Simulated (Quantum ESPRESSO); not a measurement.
The system is AlN.

```
Al N
1.0
     0.00000    2.18399    2.18399
     2.18399    0.00000    2.18399
     2.18399    2.18399    0.00000
Al N
1 1
Direct
  0.00000 0.00000 0.00000
  0.25000 0.25000 0.25000
```

Measurements of this composition are mostly on another form, of space group No. 186.

Base run:

```yaml
Program: Quantum ESPRESSO 7.5
Functional: PBE
Potentials_or_basis: SG15 PBE 1.2
Cutoff: 1020 eV
Density_cutoff: 4082 eV
k_mesh: 8 × 8 × 8
Occupations: fermi-dirac, width 0.05 eV
Spin: no spin polarisation
```

Its results: band gap on the k mesh 3.34 eV, indirect (least direct gap 4.20 eV).

**Question.** After a change of settings the same cell gave: band gap on the k mesh 3.91 eV, indirect (least direct gap 4.70 eV). Which change was it?
A. k mesh from 8 × 8 × 8 to 6 × 6 × 6
B. potentials or basis from SG15 PBE 1.2 to JTH 2.0 PBE; cutoff from 1020 eV to 544 eV; density cutoff from 4082 eV to 3265 eV; k mesh from 8 × 8 × 8 to 10 × 10 × 10; valence electrons from 16 to 8
C. functional from PBE to TPSS; k mesh from 8 × 8 × 8 to 10 × 10 × 10
D. functional from PBE to r2SCAN; cutoff from 1020 eV to 1197 eV; density cutoff from 4082 eV to 4789 eV

**Answer.** D.

r2SCAN gives the wider gap, since meta-GGAs in the generalised Kohn-Sham scheme recover part of the derivative discontinuity.

Not every run made on this cell is shown here.

Timing: 9 timed runs behind this (inputs of 2 atoms) needed 3.6 s to 5.4 min of wall time each (median 19 s), on 1 to 2 threads or MPI ranks of various Arm Neoverse and Intel Xeon processors. For example: PBE single point (3 runs), 3.6 to 14 s each; r2SCAN band structure (2 runs), 87 s to 3.8 min each. Each time covers all that its run computed. The hosts were shared with other jobs.
